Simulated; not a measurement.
# SnS (F-43m): notebook

The runs below take SnS through band structure, with r2SCAN50, HF.

Program: an electronic-structure code. These are calculated values, not measurements. Logs are shortened: lines on timing, memory, paths and dates and some standing lists are left out, and cuts for length are marked.

## 1. The structure

Symmetry: F-43m, No. 216, cubic system. Conventional cell: a = 6.530 Å, b = 6.530 Å, c = 6.530 Å, α = 90.00°, β = 90.00°, γ = 90.00°. Sn (site symmetry -43m) has 4 S at 2.83 Å as nearest neighbours. S (site symmetry -43m) has 4 Sn at 2.83 Å as nearest neighbours.

Measurements of this composition are mostly on another form, of space group No. 62.

## 2. Band structure, r2SCAN50

input

```
crystal:
  lattice:
    - [0.0, 3.265142, 3.265142]
    - [3.265142, 0.0, 3.265142]
    - [3.265142, 3.265142, 0.0]
  atoms:
    - { symbol: Sn, position: [0.0, 0.0, 0.0] }
    - { symbol: S, position: [0.25, 0.25, 0.25] }
hamiltonian:
  xc: r2scan50
  pseudopotentials: { kind: paw }
kpoints:
  mp_grid: { grid: [4, 4, 4] }
  band_path:
    path:
      - [[0.0, 0.0, 0.0], [0.5, 0.0, 0.5], [0.5, 0.25, 0.75], [0.375, 0.375, 0.75], [0.0, 0.0, 0.0], [0.5, 0.5, 0.5], [0.625, 0.25, 0.625], [0.5, 0.25, 0.75], [0.5, 0.5, 0.5], [0.375, 0.375, 0.75]]
      - [[0.625, 0.25, 0.625], [0.5, 0.0, 0.5]]
    npoints: 4
scf:
  occupations: { method: fermi_dirac, width: 0.05 }
  n_extra_bands: 6
output:
  forces: true
  stress: true
  eigenvalues: true
  fatbands: false
  write_density: true
  write_potential: true
  elf: true
  volumetric_format: npy
```

Potentials or basis: built-in PAW.

Log:

```text
Warning: output.stress: scf.convergence.dr2_threshold = 1e-7 eV (the SCF's general default) is looser than the 2e-10 eV advised for a printed stress (1e-10 eV for each atom of the cell: 2). What an SCF threshold leaves in a stress goes as its square root, and in the free energy as the threshold itself, and one threshold admits the most on a small cell: of the crystals measured, under no hybrid functional and no lock of the moments, on runs that ended without the residual-converged pass, on stresses that held no estimate of that error, the worst erred by over 100 MPa in a component at 1e-7 eV an atom and by under 5 at 1e-10. Set scf.convergence.dr2_threshold to 2e-10 eV or tighter. The threshold is an SCF's pass mark: one that does not reach it within its budget of iterations ends unconverged, or closes short of it on a stop that the run arms, and scf.convergence.dr2_threshold's page says what that costs each kind of run
Warning: output.stress: scf.exx.energy_threshold = 1e-6 eV is looser than the 2e-8 eV advised for a stress under a hybrid functional (1e-8 eV for each atom of the cell: 2). Every SCF of the exchange loop can meet its threshold on dr2 while the loop round them stops early: no threshold on dr2 bounds what that leaves in the stress. Set scf.exx.energy_threshold to 2e-8 eV or tighter. The threshold is the loop's pass mark: a loop that does not reach it within its budget of cycles ends unconverged, and scf.exx.energy_threshold's page has the law
scf.n_extra_bands = 6 over 10 filled bands (N_el = 20.0): the run solves 16 bands
GPUs: using 1 of 1 available (devices: 1).
Engine: dft, x86_64-unknown-linux-gnu
Pseudopotentials: kind: paw
Pseudopotential: Sn, paw, valence charge 14, recommended cutoff 500 eV (meta_gga), Sn.paw
Pseudopotential: S, paw, valence charge 6, recommended cutoff 500 eV (meta_gga), S.paw
Functional definition: r2SCAN50
  parameter a = 0.5
  parameter k0 = 0.174
  parameter k1 = 0.065
  parameter a1 = 4.9479
  exchange = (1 - a)*r2scan_x(k0 = k0, k1 = k1, a1 = a1) + a*exact_x
  correlation = r2scan_c
device memory: the entry about to start is reckoned to put 1.2 GiB on a device that reports 59.1 GiB free (of which the cap on the GPU budget leaves the run 18.0 GiB)
GPU FFT provider: cuFFT
GPU libraries: cuBLAS 13.8.2, cuFFT 12.4.0, cuSOLVER 12.3.4
Crystal: 2 atoms, lattice volume = 69.620 Å³
Basis set: ecut = 500 eV, 1807 PW (Γ), exchange–correlation on 144×144×144 points (64 copies of the dense FFT grid, shifted against one another)
Bands: 16, of which v1, the nominal top of the filled ones, is band 10 counted from 1 (9 counted from 0)
Symmetry: 24 space group operations
Space group: F-43m (ITA 216), of the structure as read, at distance tolerance 4.1e-5 Å
k-points: 8 of 64 (time reversal used)
Non-local potential: Sn, projectors of the file, l = 0: 2, l = 1: 2, l = 2: 2, l = 3: 2
Non-local potential: S, projectors of the file, l = 0: 2, l = 1: 2, l = 2: 2
PAW form: soft (Blöchl's): semilocal exchange-correlation on the pseudo side does not see the compensation charge
PAW frozen core: Sn, regenerated for the run's functional, and the local potential with it (the file was generated under x = pbe(κ = 0.804, μ = 0.2195149727645171), c = pbe(β = 0.06672455060314922))
PAW frozen core: S, regenerated for the run's functional, and the local potential with it (the file was generated under x = pbe(κ = 0.804, μ = 0.2195149727645171), c = pbe(β = 0.06672455060314922))
PAW one-centre angular grid: Sn, 590 points (default); XC on 249 of its mesh's 2787 points in the sphere
PAW one-centre angular grid: S, 302 points (default); XC on 160 Gauss nodes
Initial density: superposition of atomic densities (neutral atoms: chi_scale 0, normalization atom), corrected by the library's trained network
Initial wavefunctions: pseudopotential atomic-orbital guess
GPU buffer pool allocated for 46656 grid points (all kernels)
GPU transforms: local potential and band sums: pruned to the plane-wave sphere, on 36×36×36
Functional: x = r2scan, c = r2scan; τ floored in thin density (d = 2e-4 eV/Å³), warm-up for x = 0.5 r2scan + 0.5 exact, c = r2scan; τ floored in thin density (d = 2e-4 eV/Å³)
SCF iter   1: F=—  HF=-6944.641309 eV  |F-HF|=—  |Δ(HF+E_count)|=         —  Δρ=4.10e-3  dr2=1.06e-2  dr2_τ=1.76e-3  ethr=1.77e-3  ⟨swp⟩=13.1  Hψ=681  notcnv=0
preconditioner: auto → none  [insulator: Δε(μ)=0.262 eV  Ē_g=10.880 eV  σ=0.050 eV  W_gap=0.86  n_scr=14 (ndim 8)  ℏωp=14.1 eV  f_vac=0.105  D(μ)=0.33/eV (n_scr^D=0)]
SCF iter   2: F=—  HF=-6944.646133 eV  |F-HF|=—  |Δ(HF+E_count)|=   4.82e-3  Δρ=1.88e-3  dr2=1.68e-3  dr2_τ=7.70e-5  ethr=5.31e-5  ⟨swp⟩=4.9  Hψ=355  notcnv=0  defer=4
SCF iter   3: F=—  HF=-6944.646241 eV  |F-HF|=—  |Δ(HF+E_count)|=   1.08e-4  Δρ=6.89e-4  dr2=6.28e-4  dr2_τ=3.72e-5  ethr=8.39e-6  ⟨swp⟩=3.4  Hψ=243  notcnv=0
iter 4 solved again at ethr=7.77e-8 eV; its pass at ethr=3.14e-6 eV (dr2=1.55e-5 eV) is discarded
SCF iter   4: F=—  HF=-6944.646155 eV  |F-HF|=—  |Δ(HF+E_count)|=   8.58e-5  Δρ=1.28e-4  dr2=1.87e-5  dr2_τ=5.31e-7  ethr=7.77e-8  ⟨swp⟩=4.1  Hψ=548  notcnv=0
eigensolver tolerance schedule calibrated: the retry pair's looser diagonalisation under-reported the residual by θ = 0.17 (0.11/decade); ethr = c·dr2/N_el runs at the constant in force after the calibration composes with the one it found (an armed cap, an earlier calibration), c = 8.9e-2
SCF iter   5: F=—  HF=-6944.646153 eV  |F-HF|=—  |Δ(HF+E_count)|=   2.08e-6  Δρ=3.82e-5  dr2=8.59e-7  dr2_τ=1.08e-8  ethr=7.77e-8  ⟨swp⟩=2.4  Hψ=213  notcnv=0
SCF iter   6: F=—  HF=-6944.646154 eV  |F-HF|=—  |Δ(HF+E_count)|=   1.05e-6  Δρ=1.64e-5  dr2=4.04e-7  dr2_τ=1.68e-8  ethr=3.83e-9  ⟨swp⟩=4.0  Hψ=321  notcnv=0
SCF iter   7: F=—  HF=-6944.646154 eV  |F-HF|=—  |Δ(HF+E_count)|=   8.32e-8  Δρ=3.69e-6  dr2=1.98e-8  dr2_τ=1.02e-10  ethr=1.80e-9  ⟨swp⟩=2.5  Hψ=213  notcnv=0
SCF iter   8: F=-6944.646154 eV  HF=-6944.646154 eV  |F-HF|=3.73e-10  |Δ(HF+E_count)|=   1.15e-9  Δρ=9.76e-7  dr2=5.16e-10  dr2_τ=4.59e-11  ethr=8.81e-11  ⟨swp⟩=4.0  Hψ=282  notcnv=0
SCF 1 converged in 8 iterations: F = -6944.646154 eV  dr2 = 5.16e-10
device memory: the entry about to start is reckoned to put 1.8 GiB on a device that reports 59.1 GiB free (of which the cap on the GPU budget leaves the run 18.0 GiB)
GPU FFT provider: cuFFT
GPU libraries: cuBLAS 13.8.2, cuFFT 12.4.0, cuSOLVER 12.3.4
Initial density: handed on by an earlier stage of this run
Initial wavefunctions: those handed on with the density
[... 13 lines left out ...]
SCF iter   7: F=-6943.647333 eV  HF=-6943.647333 eV  |F-HF|=1.09e-7  |Δ(HF+E_count)|=   2.19e-4  Δρ=2.68e-5  dr2=7.01e-6  dr2_τ=3.53e-8  ethr=1.25e-8  ⟨swp⟩=5.0  Hψ=487  notcnv=0
SCF 2 stopped early in 7 iterations: F = -6943.647333 eV  dr2 = 7.01e-6
hybrid outer 1: dexx = +4.230e-2 eV, tail = 3.12e-4 eV
GPU FFT provider: cuFFT
GPU libraries: cuBLAS 13.8.2, cuFFT 12.4.0, cuSOLVER 12.3.4
GPU buffer pool allocated for 46656 grid points (all kernels)
GPU transforms: local potential and band sums: pruned to the plane-wave sphere, on 36×36×36
Exchange kernel: α = 0.5000, full range, Wigner–Seitz truncation, v(0) = 9386.9160 eV·Å³, q-mesh 4×4×4, nearest image of the exchange supercell L = 18.47 Å, pair-density grid 20×20×20, without the augmentation charges, whose exchange is taken in its separable form by FFT convolution over the k-point mesh (sized by the pseudopotential files, 30×30×30 at the most), smooth part of the exact exchange by density-matrix convolution in up to 2.13 GiB of GPU memory as planned if the GPU has room (build and FFT work areas not counted)
Frozen-core exchange: fock
SCF iter   1: F=—  HF=-6943.646183 eV  |F-HF|=—  |Δ(HF+E_count)|=         —  Δρ=1.43e-4  dr2=2.17e-5  dr2_τ=2.48e-7  ethr=7.80e-6  ⟨swp⟩=4.0  Hψ=299  notcnv=0
preconditioner: auto → none  [insulator: Δε(μ)=2.248 eV  Ē_g=12.320 eV  σ=0.050 eV  W_gap=1.00  n_scr=14 (ndim 8)  ℏωp=12.6 eV  f_vac=0.130  D(μ)=0.00/eV (n_scr^D=0)]
SCF iter   2: F=—  HF=-6943.646186 eV  |F-HF|=—  |Δ(HF+E_count)|=   2.31e-6  Δρ=4.48e-5  dr2=1.44e-5  dr2_τ=1.12e-7  ethr=4.03e-8  ⟨swp⟩=4.0  Hψ=340  notcnv=0
SCF iter   3: F=—  HF=-6943.646317 eV  |F-HF|=—  |Δ(HF+E_count)|=   1.31e-4  Δρ=5.53e-5  dr2=4.60e-6  dr2_τ=7.61e-8  ethr=1.49e-9  ⟨swp⟩=5.0  Hψ=486  notcnv=0
SCF iter   4: F=—  HF=-6943.646315 eV  |F-HF|=—  |Δ(HF+E_count)|=   1.34e-6  Δρ=7.76e-6  dr2=5.22e-7  dr2_τ=7.30e-10  ethr=1.49e-9  ⟨swp⟩=3.2  Hψ=300  notcnv=0
SCF iter   5: F=—  HF=-6943.646317 eV  |F-HF|=—  |Δ(HF+E_count)|=   1.92e-6  Δρ=1.83e-5  dr2=4.86e-7  dr2_τ=1.10e-8  ethr=1.31e-10  ⟨swp⟩=5.1  Hψ=449  notcnv=0
SCF iter   6: F=-6943.646317 eV  HF=-6943.646317 eV  |F-HF|=4.53e-10  |Δ(HF+E_count)|=   1.78e-7  Δρ=9.84e-7  dr2=3.87e-9  dr2_τ=1.02e-11  ethr=1.31e-10  ⟨swp⟩=4.1  Hψ=312  notcnv=0
SCF 3 converged in 6 iterations: F = -6943.646317 eV  dr2 = 3.87e-9
  Residual-converged pass: ⟨swp⟩=3.0  Hψ=230  notcnv=0  max |occ|·‖R‖ = 2.2e-6 eV (tolerance 2.4e-6 eV)  dr2=3.84e-9  dr2_τ=9.34e-12  dr2_onsite=9.12e-11  max |Δocc| = 1.1e-18
hybrid outer 2: dexx = +1.402e-5 eV, tail = 2.14e-7 eV, Δε = 1.23e-2 eV (about 4.84e-4 eV left of the loop's levels)
GPU FFT provider: cuFFT
GPU libraries: cuBLAS 13.8.2, cuFFT 12.4.0, cuSOLVER 12.3.4
GPU buffer pool allocated for 46656 grid points (all kernels)
GPU transforms: local potential and band sums: pruned to the plane-wave sphere, on 36×36×36
Exchange kernel: α = 0.5000, full range, Wigner–Seitz truncation, v(0) = 9386.9160 eV·Å³, q-mesh 4×4×4, nearest image of the exchange supercell L = 18.47 Å, pair-density grid 20×20×20, without the augmentation charges, whose exchange is taken in its separable form by FFT convolution over the k-point mesh (sized by the pseudopotential files, 30×30×30 at the most), smooth part of the exact exchange by density-matrix convolution in up to 2.13 GiB of GPU memory as planned if the GPU has room (build and FFT work areas not counted)
Frozen-core exchange: fock
SCF iter   1: F=—  HF=-6943.646315 eV  |F-HF|=—  |Δ(HF+E_count)|=         —  Δρ=3.75e-6  dr2=7.27e-9  dr2_τ=2.54e-10  ethr=5.35e-9  ⟨swp⟩=5.0  Hψ=364  notcnv=0
preconditioner: auto → none  [insulator: Δε(μ)=2.245 eV  Ē_g=12.319 eV  σ=0.050 eV  W_gap=1.00  n_scr=14 (ndim 8)  ℏωp=12.6 eV  f_vac=0.130  D(μ)=0.00/eV (n_scr^D=0)]
SCF iter   2: F=-6943.646315 eV  HF=-6943.646315 eV  |F-HF|=1.51e-10  |Δ(HF+E_count)|=  5.28e-10  Δρ=8.75e-7  dr2=2.34e-9  dr2_τ=3.17e-11  ethr=2.21e-11  ⟨swp⟩=4.0  Hψ=310  notcnv=0
SCF 4 converged in 2 iterations: F = -6943.646315 eV  dr2 = 2.34e-9
  Residual-converged pass: ⟨swp⟩=2.8  Hψ=214  notcnv=0  max |occ|·‖R‖ = 2.2e-6 eV (tolerance 2.4e-6 eV)  dr2=2.34e-9  dr2_τ=3.06e-11  dr2_onsite=4.70e-11  max |Δocc| = 6.6e-21
hybrid outer 3: dexx = +9.608e-9 eV, tail = 5.22e-9 eV, Δε = 2.15e-4 eV (about 3.91e-5 eV left of the loop's levels), ΔF = 5.55e-17 eV/Å (tail 3.48e-17)
device memory: the entry about to start is reckoned to put 0.6 GiB on a device that reports 53.1 GiB free (of which the cap on the GPU budget leaves the run 18.0 GiB)
NSCF: frozen V_eff on 42 k-points, pencils in batches of 32, up to order 72
hybrid SCF converged: 3 outer / 15 inner (+8 warm-up), last move |dexx| = 9.61e-9 eV, tail = 5.22e-9 eV
Stability not checked: this state was not tested for a lower state beside it, because the functional holds exact exchange (a hybrid, or Hartree-Fock), whose exchange loop this test does not read (fock_operator; see scf.lower_state_search)
Free energy (F): -6943.646315 eV
Frozen-core exchange: fock
Harris-Foulkes:  -6943.646315 eV  (|F-HF|=1.51e-10)
Internal energy: -6943.646315 eV  (E = F + TS)
E sigma→0 (E₀):  -6943.646315 eV
Fermi energy:    4.804671 eV
--- Per-component energies (eV) ---
  E_band       = -260.945020
  E_kinetic    = 288.100478
  E_local      = -1430.905192  (includes V_loc(G=0)·N_el)
  E_nonlocal   = -7.157457
  E_hartree    = 755.936535
  E_xc         = -250.072100
  E_vxc        = -105.247574  (∫ρ·V_xc dr)
  E_exx        = -110.700390  (= α·E_x^exact, valence–valence)
  E_paw        = -4868.150192  (= ΣΔE_a)
  E_vpaw       = -300.079938  (= ΣTr[D̂ρ^β])
  E_aug_tail   = 0.000001  (compensation charges beyond the density's cutoff)
  E_vtau       = 3.872438  (kinetic-family band-sum trace: ∫τ·v_τ [+ j·A + Jᵃ·Aᵃ] dr)
  E_ewald      = -1321.284484
  E_core_change = 0.586487  (= ΣΔE_core)
  E_smearing   = -0.000000  (= −TS)
  E_closure    = -0.000000  (closes the sum)
  Σ components = -6943.646315   (vs F -6943.646315, Δ=-9.09e-13)
--- Forces (eV/Å), atoms counted from 1 ---
  atom   1  Sn    -0.00000000     0.00000000     0.00000000
  atom   2  S      0.00000000    -0.00000000     0.00000000
  max |Σ_I F_I| component: 4.07e-16 eV/Å
--- Stress (GPa, compression-positive) ---
       -1.233890      -0.000000      -0.000000
       -0.000000      -1.233890       0.000000
       -0.000000       0.000000      -1.233890
  P = ⅓ Tr σ = -1.2339 GPa (-12.339 kbar)
--- Band table (eV; the first three rows and the last of 8) ---
  k-point 0: bands = ["-22.9182", "-22.9182", "-22.9182", "-22.8924", "-22.8924", "-12.6990", "-2.3242", "0.3736", "0.3736", "0.3736", "7.9285", "7.9285", "7.9285", "11.4667", "14.5006", "14.5006"]
  k-point 1: bands = ["-22.9195", "-22.9155", "-22.9155", "-22.8925", "-22.8925", "-12.3988", "-3.9994", "0.0558", "0.0558", "1.2003", "8.0291", "8.4560", "8.4560", "13.0056", "13.5897", "13.5897"]
  k-point 2: bands = ["-22.9212", "-22.9132", "-22.9132", "-22.8921", "-22.8921", "-12.0394", "-5.1956", "-0.2125", "-0.2125", "1.1979", "8.7184", "8.7184", "9.4781", "12.9917", "14.5530", "14.9651"]
  k-point 7: bands = ["-22.9245", "-22.9112", "-22.9071", "-22.8946", "-22.8914", "-11.7961", "-5.4600", "-1.4293", "-1.2574", "3.6650", "8.1225", "8.1708", "10.7104", "11.8012", "14.8158", "15.7434"]
```

It took 40 s on 1 × NVIDIA H100 80GB HBM3 with 2 threads of AMD EPYC 7R13 (Zen 3), shared host; peak memory 1.8 GiB.

What came out:

| Item | Value |
| --- | --- |
| Free energy | -6943.6463 eV |
| Pressure | -1.2 GPa |
| Band gap on the k mesh | 2.24 eV, indirect (least direct gap 3.00 eV) |
| Band gap along the path | 2.24 eV, indirect (least direct gap 3.00 eV) |

Levels at the corners of the path, in eV from the valence-band top:
| point | band 6 | band 7 | band 8 | band 9 | band 10 | band 11 | band 12 | band 13 | band 14 | band 15 |
| --- | --- | --- | --- | --- | --- | --- | --- | --- | --- | --- |
| Γ | -16.36 | -5.99 | -3.29 | -3.29 | -3.29 | 4.26 | 4.26 | 4.26 | 7.80 | 10.84 |
| X | -15.47 | -9.18 | -4.69 | -4.69 | -0.75 | 2.24 | 7.52 | 7.52 | 8.17 | 10.84 |
| W | -15.46 | -9.12 | -5.09 | -4.92 | 0.00 | 4.46 | 4.51 | 7.05 | 8.14 | 11.15 |
| K | -15.48 | -9.11 | -5.24 | -4.45 | -0.50 | 3.53 | 6.32 | 6.71 | 7.90 | 11.01 |
| Γ | -16.36 | -5.99 | -3.29 | -3.29 | -3.29 | 4.26 | 4.26 | 4.26 | 7.80 | 10.84 |
| L | -15.70 | -8.86 | -3.88 | -3.88 | -2.47 | 5.05 | 5.05 | 5.81 | 9.33 | 10.89 |
| U | -15.48 | -9.11 | -5.24 | -4.45 | -0.50 | 3.53 | 6.32 | 6.71 | 7.90 | 11.01 |
| W | -15.46 | -9.12 | -5.09 | -4.92 | 0.00 | 4.46 | 4.51 | 7.05 | 8.14 | 11.15 |
| L | -15.70 | -8.86 | -3.88 | -3.88 | -2.47 | 5.05 | 5.05 | 5.81 | 9.33 | 10.89 |
| K | -15.48 | -9.11 | -5.24 | -4.45 | -0.50 | 3.53 | 6.32 | 6.71 | 7.90 | 11.01 |
| U | -15.48 | -9.11 | -5.24 | -4.45 | -0.50 | 3.53 | 6.32 | 6.71 | 7.90 | 11.01 |
| X | -15.47 | -9.18 | -4.69 | -4.69 | -0.75 | 2.24 | 7.52 | 7.52 | 8.17 | 10.84 |

Caveat: spin-orbit coupling is left out, which moves the levels of the heavy elements; the PAW data sets come from PBE, with cores solved anew for the run's functional, which leaves a small shift of forces and pressure; the thresholds are loose for stress.

## 3. Band structure, HF

Edit input of step 2 so:

```diff
@@ -9,3 +9,3 @@
 hamiltonian:
-  xc: r2scan50
+  xc: hf
   pseudopotentials: { kind: paw }
@@ -26,5 +26 @@
   fatbands: false
-  write_density: true
-  write_potential: true
-  elf: true
-  volumetric_format: npy
```

Potentials or basis: built-in PAW.

Wall time 54 s (1 × NVIDIA H100 80GB HBM3 with 2 threads of AMD EPYC 7R13 (Zen 3), shared host); peak memory 1.8 GiB.

Results (log left out):

```
Free energy             : -6852.5681 eV
Pressure                : 3.3 GPa
Band gap on the k mesh  : 4.76 eV, indirect (least direct gap 5.59 eV)
Band gap along the path : 4.76 eV, indirect (least direct gap 5.59 eV)
```

Levels at the corners of the path, in eV from the valence-band top:
| point | band 8 | band 9 | band 10 | band 11 | band 12 | band 13 |
| --- | --- | --- | --- | --- | --- | --- |
| Γ | -4.01 | -4.01 | -4.01 | 7.05 | 7.05 | 7.05 |
| X | -5.53 | -5.53 | -0.83 | 4.76 | 10.65 | 10.65 |
| W | -6.01 | -5.75 | 0.00 | 7.10 | 7.29 | 9.94 |
| K | -6.14 | -5.26 | -0.49 | 6.08 | 9.25 | 9.72 |
| Γ | -4.01 | -4.01 | -4.01 | 7.05 | 7.05 | 7.05 |
| L | -4.64 | -4.64 | -2.59 | 7.85 | 7.85 | 8.56 |
| U | -6.14 | -5.26 | -0.49 | 6.08 | 9.25 | 9.72 |
| W | -6.01 | -5.75 | 0.00 | 7.10 | 7.29 | 9.94 |
| L | -4.64 | -4.64 | -2.59 | 7.85 | 7.85 | 8.56 |
| K | -6.14 | -5.26 | -0.49 | 6.08 | 9.25 | 9.72 |
| U | -6.14 | -5.26 | -0.49 | 6.08 | 9.25 | 9.72 |
| X | -5.53 | -5.53 | -0.83 | 4.76 | 10.65 | 10.65 |

Caveat: spin-orbit coupling is left out, which moves the levels of the heavy elements; the PAW data sets come from PBE, with cores solved anew for the run's functional, which leaves a small shift of forces and pressure; the thresholds are loose for stress.
